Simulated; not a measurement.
# Structure relaxation of MgGeP2

Computed with DFT PBE, scalar-relativistic, plane waves, PAW. Cutoff 420 eV, Γ-centred k mesh, Gaussian smearing, no spin polarisation in the final step.

A relaxed cell is given with its space group left out.

```
Mg Ge P
1.0
    -2.90088    2.90088    5.36781
     2.90088   -2.90088    5.36781
     2.90088    2.90088   -5.36781
Mg Ge P
2 2 4
Cartesian
  0.0000 0.0000 5.3678
  2.9009 0.0000 2.6839
  0.0000 0.0000 0.0000
  0.0000 2.9009 2.6839
  1.6166 1.4504 6.7098
  1.2843 1.4504 1.3420
  4.3513 1.2843 -1.3420
  -1.4504 1.6166 4.0259
```

Formation energies are uncorrected and refer to the elements' standard structures at the same level.

Task: What space group does it have?

Result: I-42d (No. 122). Conventional cell: a = 5.802 Å, c = 10.736 Å. Around Mg lie 4 P at 2.55 Å; around Ge lie 4 P at 2.36 Å; P has 2 Ge at 2.36 Å and 2 Mg at 2.55 Å.

Task: What is its formation energy per atom?

Result: -0.333 eV/atom.

Task: Is it a metal?

Result: No, the gap on the 8×8×8 mesh is 1.53 eV.

The final run used a 8×8×8 mesh on its 8-atom cell and 0.02 eV smearing.

Cost: 2 runs of about 4.3 core-minutes in all, on Arm Neoverse V1 (shared hosts).